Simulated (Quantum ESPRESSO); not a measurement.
Runs of Quantum ESPRESSO 7.5 on TiSe2. Symmetry: P-3m1, No. 164, trigonal system. The conventional cell has a = 3.536 Å, b = 3.536 Å, c = 6.004 Å, α = 90.00°, β = 90.00°, γ = 120.00°. Se (site symmetry 3m) has 3 Ti at 2.55 Å as nearest neighbours. Around Ti (site symmetry -3m) lie 6 Se at 2.55 Å. 

```tsv
task	level	potentials or basis	cell	k mesh	cutoff (eV)	smearing	form of the LDA correlation	k mesh for the Wannier functions	projections	iterations	mixing ndim	other keys	mesh quality	gap on the mesh (eV)	pressure (GPa)	largest force (eV/Å)
phonons	PBE	SG15 PBE 1.2	relaxed	8 × 8 × 4	952	gaussian 0.136 eV	-	-	-	-	-	-	not flagged	none	0.0	-
Wannier functions	LDA	PseudoDojo 0.4.1 SR LDA standard	as given	7 × 7 × 4	1170	fermi-dirac 0.05 eV	PW92	5 × 5 × 3	Se sp, Ti spd	-	-	-	coarse	none	(a)	0.27
energy-loss spectrum	PBE	SG15 PBE 1.2	as given	5 × 5 × 3	952	methfessel-paxton 0.2 eV	-	-	-	300	16	verbose = yes; mixing_ndim = 16	coarse	none	1.4	0.15
phonons	LDA	GBRV 1.5 LDA	relaxed	8 × 8 × 4	612	methfessel-paxton 0.136 eV	PZ81	-	-	-	-	-	not flagged	none	0.0	-
```

Alike in all rows: no spin polarisation.

Task: Estimate the missing entries.

Result: (a) -4.8.

Caveats: some runs use coarse meshes; the mesh is thin for the phonons of a metal (some runs); the layers were relaxed without a dispersion term, so their spacing and the soft interlayer modes are unreliable (some runs); this functional lacks dispersion, which binds the layers, so the pressure and a relaxed spacing across them are unreliable (some runs); the Wannier minimisation didn't converge (some runs); the wave vector is under the mesh spacing, so the intraband response is poorly sampled (some runs); the Lanczos chain is short for so many electrons, so humps in the spectrum may be artefacts (some runs).

A k mesh can miss the band edges, and the runs leave out spin-orbit coupling on Se.

A gap of «none» marks a metal or a gap under the smearing width.

The runs don't all hold the same shells in valence.

Cost: 4 timed runs behind this needed 12 to 22 min of wall time each, on one thread of Arm Neoverse V1 or Arm Neoverse V2. For example: LDA phonon run, 19 min; PBE phonon run, 22 min. Each time covers all that its run computed. The hosts were shared, so the times are rough.
